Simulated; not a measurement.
TiSb2

**What was measured.** A measured cell of tetragonal TiSb2 (space group I4/mcm) at 293 K, from the Crystallography Open Database (2007, doi:10.1021/ic070284p), has a, c = 6.660, 5.818 Å and 21.50 Å³/atom.

“Weyl Semimetallic Phase in High Pressure CrSb2 and Structural Compression Studies of its High Pressure Polymorphs”, 2024, arxiv:2407.17136 quotes, for a bulk crystal of TiSb2: bulk modulus 91 GPa.

Level of theory: DFT, PBE, scalar-relativistic, no spin polarisation; plane waves to 420 eV with PAW datasets, Γ-centred 6×6×6 mesh, 0.05 eV Gaussian smearing; PAW files: the program's generated set soft_2.

```
Ti Sb
1.0
    -3.37010    3.37010    2.88917
     3.37010   -3.37010    2.88917
     3.37010    3.37010   -2.88917
Ti Sb
2 4
Cartesian
  0.0000 0.0000 1.4446
  0.0000 0.0000 4.3338
  1.0282 4.3983 0.0000
  2.3419 1.0282 0.0000
  2.3419 -1.0282 2.8892
  1.0282 2.3419 2.8892
```

The chain of runs began from a measured cell (COD), expanded in volume.

The cell above was scaled in volume, and shape and atoms were relaxed at each volume within its symmetry. Energies are counted from the cell above.

Cell and atoms are those of this level's equilibrium.

| V (Å³/atom) | ΔE (meV/atom) | P from the stress (GPa) |
| --- | --- | --- |
| 21.001 | 10.30 | 3.95 |
| 21.439 | 2.45 | 1.86 |
| 21.876 | 0.00 | 0.00 |
| 22.314 | 2.36 | -1.66 |
| 22.751 | 8.99 | -3.14 |

Q: Do the energies and the pressures agree? Compare −ΔE/ΔV between neighbouring points (1 meV/Å³ = 0.1602 GPa) with the mean of their pressures.

A: 
```json
{"interval (Å³/atom)": "21.00 to 21.44", "−ΔE/ΔV (GPa)": "2.9", "mean P (GPa)": "2.9"}
{"interval (Å³/atom)": "21.44 to 21.88", "−ΔE/ΔV (GPa)": "0.9", "mean P (GPa)": "0.9"}
{"interval (Å³/atom)": "21.88 to 22.31", "−ΔE/ΔV (GPa)": "-0.9", "mean P (GPa)": "-0.8"}
{"interval (Å³/atom)": "22.31 to 22.75", "−ΔE/ΔV (GPa)": "-2.4", "mean P (GPa)": "-2.4"}
```
They differ by 0.04 GPa at most.

Q: What do the two routes give for V0, B0 and B0′?

A: A third-order Birch–Murnaghan fit of the energies: V0 = 21.87 Å³/atom, B0 = 88 GPa, B0′ = 4.8. A polynomial of P in ln V, with B = −dP/d ln V at P = 0: V0 = 21.88 Å³/atom, B0 = 88 GPa, B0′ = 4.7.

B0·V0 = 88.0 GPa × 21.87 Å³ = 12.01 eV/atom sets the scale: near the minimum ΔE ≈ ½ B0 V0 x², with x = V/V0 − 1, and a pressure of 0.9 GPa squeezes the volume by about 1 %. At the ends of the curve: x = −4.0 % predicts 9.5 meV/atom and the run gives 10.3; x = +4.0 % predicts 9.7 meV/atom and the run gives 9.0. Compression costs more and expansion less than the parabola says, since the crystal stiffens as it shrinks; B0′ measures that.

**Against experiment.** PBE gives 6.740, 5.778 Å and 21.88 Å³/atom, +1.7 % in volume (+0.6 % in length) from the database's cell. The axes miss by +1.2 %, −0.7 %, so errors cancel in the volume. PBE usually overestimates volumes by a few per cent. Measured bulk modulus of TiSb2: 91 GPa (quoted in “Weyl Semimetallic Phase in High Pressure CrSb2 and Structural Compression Studies of its High Pressure Polymorphs”, 2024, arxiv:2407.17136). This calculation gives 88 GPa (-3.3 %). Bulk moduli follow the volume steeply: with B0′ near 4, a cell 1 % too large is about 4 % too soft, and one too small too stiff.

For elements this heavy, spin–orbit coupling would shift levels and gaps; it isn't included here.

Wall time of the runs with 6 atoms in the input, where recorded: PBE fixed-volume relaxation (4 runs), 7.8 to 8.4 s each; PBE single point, 18 s. They ran on 4 threads of Intel Xeon 6975P-C (Granite Rapids). Launch command: `dft run input.yaml --threads 4 --pin off --max-ram 7168MiB --backend cpu --events-out ev --progress --plain --runs-dir out`. Each time covers all that its run computed. The hosts were shared, so the times are rough. The program was a development build.
